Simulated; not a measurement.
TiPd under strain

The calculation used DFT PBEsol, scalar-relativistic, plane waves, PAW. Run with 420 eV cutoff, 16×16×16 k-mesh, Gaussian smearing of 0.10 eV, no spin polarisation.

Reference structure (relaxed):

```xyz
2
Lattice="3.1319 0.0000 0.0000 0.0000 3.1319 0.0000 0.0000 0.0000 3.1319" Properties=species:S:1:pos:R:3 pbc="T T T"
Ti    1.5659    1.5659    1.5659
Pd    0.0000    0.0000    0.0000
```

Deformation: biaxial strain in the a-b plane, with the length and tilt of c and the atoms relaxed, all within the symmetry that the strain leaves. Energies are extrapolated to zero smearing. Stress is positive in compression, on the Cartesian axes of the cell above. The reference was relaxed within its own symmetry and isn't a minimum along this strain.

```tsv
strain (%)	ΔE (meV/atom)	a (Å)	b (Å)	c (Å)	σxx (GPa)	σyy (GPa)	σzz (GPa)
-4.5	-23.5	2.991	2.991	3.472	-4.80	-4.80	0.00
-3.0	-11.1	3.038	3.038	3.363	-3.41	-3.41	0.00
-1.5	-3.1	3.085	3.085	3.249	-1.87	-1.87	0.00
+0.0	0.0	3.132	3.132	3.132	0.10	0.10	0.10
+1.5	-5.4	3.179	3.179	3.007	2.64	2.64	0.01
+3.0	-14.4	3.226	3.226	2.896	4.18	4.18	0.00
+4.5	-24.6	3.273	3.273	2.820	3.10	3.10	0.01
```

Wall times with 2 atoms in the input, where recorded: PBEsol single point, 1.5 s; PBEsol cell relaxation (6 runs), 15 to 32 s each. They ran on one thread of AMD EPYC 9R45 (Zen 5). This isn't a like-for-like benchmark. The hosts were shared with other jobs. The program was a development build.
